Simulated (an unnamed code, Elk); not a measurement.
**TiO$_{2}$: computed DOS**

```cif
data_structure
_symmetry_space_group_name_H-M 'P 1'
_symmetry_Int_Tables_number 1
_cell_length_a 4.5940
_cell_length_b 4.5940
_cell_length_c 2.9590
_cell_angle_alpha 90.000
_cell_angle_beta 90.000
_cell_angle_gamma 90.000
_cell_volume 62.45
loop_
_atom_site_label
_atom_site_type_symbol
_atom_site_fract_x
_atom_site_fract_y
_atom_site_fract_z
_atom_site_occupancy
Ti1 Ti 0.00000 0.00000 0.00000 1
Ti2 Ti 0.50000 0.50000 0.50000 1
O1 O 0.30600 0.30600 0.00000 1
O2 O 0.19400 0.80600 0.50000 1
O3 O 0.69400 0.69400 0.00000 1
O4 O 0.80600 0.19400 0.50000 1
```

The runs use the primitive cell with vectors (4.594, 0.000, 0.000), (0.000, 4.594, 0.000), (0.000, 0.000, 2.959) Å, to which the k mesh refers.

The cell comes from COD entry 9007432, which wasn't checked; take it as a given geometry.

Level of theory: DFT, PBE, all-electron APW+lo, Dirac cores, scalar-relativistic bands in Elk 11.2.3 with local patches.

The runs use a Γ-centred 5×5×8 k mesh, Fermi–Dirac smearing of 0.0544 eV, R·Kmax = 7.5 on the mean sphere radius, lmax = 10, no spin polarisation; the unnamed code's LAPW agrees with Elk's plain run of this crystal within 0.15 eV in the gap (where the two part, Elk's levels and gaps are left out).

States per eV and cell, averaged over 0.6 eV, from -5.6 to 3.5 eV, with energies (bin centres) from the valence-band top; empty bins are left out. The partial columns, the largest 3 alone, are parts inside the muffin-tin spheres by angular momentum, or the part between the spheres (interstitial), summed over atoms of an element.

| E (eV) | total | O p | Ti d | interstitial |
| --- | --- | --- | --- | --- |
| -5.4 | 1.46 | 0.65 | 0.20 | 0.56 |
| -4.8 | 5.28 | 2.34 | 0.65 | 2.13 |
| -4.2 | 6.21 | 2.88 | 0.93 | 2.26 |
| -3.6 | 4.18 | 2.05 | 0.60 | 1.43 |
| -3.1 | 3.93 | 2.06 | 0.38 | 1.36 |
| -2.5 | 5.36 | 3.00 | 0.40 | 1.76 |
| -1.9 | 5.70 | 3.32 | 0.42 | 1.80 |
| -1.3 | 5.25 | 3.25 | 0.32 | 1.58 |
| -0.7 | 3.55 | 2.35 | 0.12 | 1.04 |
| -0.2 | 0.53 | 0.37 | 0.01 | 0.15 |
| 1.6 | 0.01 | 0.00 | 0.01 | 0.00 |
| 2.2 | 3.06 | 0.16 | 2.24 | 0.63 |
| 2.7 | 7.17 | 0.57 | 5.24 | 1.28 |
| 3.3 | 6.44 | 0.70 | 4.70 | 0.98 |

(1) Which of the resolved shells contributes most in the top eV of the valence band?

(2) Where is the centre of the filled Ti d states between -14 eV and the top of the filled states?

Answers

(1) O p, with 66 % of all states there; Ti d follows with 3 %.

(2) -3.41 eV from the valence-band top.

Wall time of the runs with 6 atoms in the input: unnamed code, 57 s on 2 threads of Intel Xeon Platinum 8488C (Sapphire Rapids). The hosts were shared, and the unnamed code was a development build.
